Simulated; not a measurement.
## HgS: convergence with scf exx energy threshold

The system is HgS.

```xyz
2
Lattice="0.0000 2.7908 2.7908 2.7908 0.0000 2.7908 2.7908 2.7908 0.0000" Properties=species:S:1:pos:R:3 pbc="T T T"
Hg    0.0000    0.0000    0.0000
S     2.7908    2.7908    2.7908
```

Measurements of this composition are mostly on another form, of space group No. 152.

```yaml
Program: an electronic-structure code
Task: convergence study
Functional: PBE0
Potentials_or_basis: built-in PAW earlier set
Cutoff: 1000 eV
Density_cutoff: 4000 eV
k_mesh: 4 × 4 × 4
Occupations: methfessel-paxton, width 0.1 eV
Spin: no spin polarisation
```

These are the settings of the first run; the series varies scf exx energy threshold, with any setting tied to it.

Hardware: 2 threads of Intel(R) Xeon(R) Platinum 8488C (Sapphire Rapids), on a shared host.

| scf exx energy threshold | energy less the tightest run, at zero smearing (meV/atom) | SCF cycles | CPU time (s) | peak memory (GiB) |
| --- | --- | --- | --- | --- |
| 0.01 | 0.00 | 26 | 76 | 2.2 |
| 0.001 | 0.00 | 25 | 71 | 2.2 |
| 0.0001 | 0.00 | 25 | 67 | 2.2 |
| 1e-05 | 0.00 | 24 | 80 | 2.2 |
| 1e-06 | 0.00 | 23 | 68 | 2.2 |
| 1e-07 | 0.00 | 24 | 75 | 2.2 |

Against the tightest run, the energy stays within 1 meV/atom from 0.01 on. The tightest run that finished is the yardstick and may itself not be fully converged.

Caveat, for the tightest run too: the k mesh is coarse (spacing up to 0.49 Å⁻¹), so the values aren't converged, least of all with exact exchange. The run has no spin-orbit coupling, so splittings on Hg are missing.
